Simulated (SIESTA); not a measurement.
**BeSe: equation of state with PBE**

Crystal: BeSe.

```xyz
2
Lattice="0.0000 2.5350 2.5350 2.5350 0.0000 2.5350 2.5350 2.5350 0.0000" Properties=species:S:1:pos:R:3 pbc="T T T"
Se    3.8025    3.8025    3.8025
Be    0.0000    0.0000    0.0000
```

- Program: SIESTA 5.4.2
- Task: equation of state
- Functional: PBE
- Potentials or basis: PseudoDojo 0.4 standard (PBE files)
- Basis: DZP (energy shift 0.002 Ry)
- Grid cutoff: 800 Ry
- Energy shift: 0.002 Ry
- k mesh: 9 × 9 × 9
- Occupations: fermi-dirac, width 0.05 eV
- Spin: no spin polarisation

```json
{"Equilibrium volume": "outside the volumes run"}
```

Energy against volume, from the lowest point:
```
volume (Å³/atom)  energy (meV/atom)
          15.313              90.70
          15.639              60.26
          15.965              37.55
          16.290              24.54
          16.616              16.31
          16.942               7.00
          17.268               0.00
```

All runs of the series together: 3.4 min on 1 thread of Arm Neoverse V2, with other jobs on the host.

Caveat: semicore shells carry a single zeta, which can move pressures by several GPa and volumes by a few percent; the basis of atomic orbitals isn't converged, which shifts pressures, moduli and gaps.
